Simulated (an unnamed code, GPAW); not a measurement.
Given: the input of a run of GPAW 26.7.0 (ASE script) on ScCu. 

File run.py:

```python
from ase.dft.bandgap import bandgap
from ase.io import read, write
from ase.units import Bohr, GPa
from gpaw import GPAW, PW, setup_paths
from gpaw.elf import elf_from_dft_calculation

setup_paths.insert(0, '.')

atoms = read('ScCu.xyz')

calc = GPAW(mode=PW(600),
            xc='PBEsol',
            kpts={'size': (8, 8, 8), 'gamma': True},
            occupations={'name': 'methfessel-paxton', 'order': 0, 'width': 0.02},
            nbands=23,
            convergence={'density': 1e-05, 'energy': 1e-05},
            maxiter=150,
            txt='gpaw.txt')
atoms.calc = calc
energy = atoms.get_potential_energy()
forces = atoms.get_forces()
stress = atoms.get_stress()
calc.write('gs.gpw')
write('result.traj', atoms)
print(f'Energy: {energy:.6f} eV')
print('Forces (eV/A):')
print(forces.round(4))
print('Stress (GPa):', (stress / GPa).round(3))
print('Fermi level:', round(calc.get_fermi_level(), 4), 'eV')
print(f'Gap: {bandgap(calc)[0]:.4f} eV, direct: {bandgap(calc, direct=True)[0]:.4f} eV')

# fields on the real-space grid
write('density.cube', atoms, data=calc.get_pseudo_density() * Bohr**3)
write('potential.cube', atoms, data=calc.get_electrostatic_potential())
write('elf.cube', atoms, data=elf_from_dft_calculation(calc).data)
```

File ScCu.xyz:

```xyz
2
Lattice="3.2560000000 0.0000000000 0.0000000000 0.0000000000 3.2560000000 0.0000000000 0.0000000000 0.0000000000 3.2560000000" Properties=species:S:1:pos:R:3 pbc="T T T"
Cu     0.0000000000      0.0000000000      0.0000000000
Sc     1.6280000000      1.6280000000      1.6280000000
```

Potentials or basis: PAW data sets generated in the run's folder for this functional, pw.

Run with:

```sh
$ gpaw-setup -f PBEsol Cu Sc
$ OMP_NUM_THREADS=1 python run.py
```

What does the same run look like in the unnamed code? Potentials or basis there: all-electron LAPW, scalar-relativistic.

As run (cutoffs and basis follow the program's own potentials, and thresholds, step limits or extra output files can differ):

Contents of input.yaml:

```yaml
crystal:
  lattice:
    - [3.256, 0.0, 0.0]
    - [0.0, 3.256, 0.0]
    - [0.0, 0.0, 3.256]
  atoms:
    - { symbol: Cu, position: [0.0, 0.0, 0.0] }
    - { symbol: Sc, position: [0.5, 0.5, 0.5] }
kpoints:
  mp_grid: { grid: [8, 8, 8] }
scf:
  occupations: { method: gaussian, width: 0.02 }
hamiltonian:
  xc: pbesol
  pseudopotentials: { kind: all_electron, lapw: { basis_error: 0.001 } }
output:
  forces: true
  stress: true
  eigenvalues: true
```

Potentials or basis: all-electron LAPW, scalar-relativistic.

Launch:

```bash
$ dft run input.yaml --threads 1 --pin off --max-ram 3072MiB --backend cpu --events-out ev --progress --plain --runs-dir out
```

Both were run:

|  | GPAW | unnamed code |
| --- | --- | --- |
| Pressure | -3.6 GPa | -3.9 GPa |

Where the unnamed code's input types no cutoff or centring, it takes its own default and a Γ-centred mesh.

Pressure is positive in compression.

Wall times with 2 atoms in the input: PBEsol single point in the unnamed code, 7.4 s on one thread of Intel Xeon at 2.7 GHz. The hosts were shared with other jobs. The unnamed code was a development build.
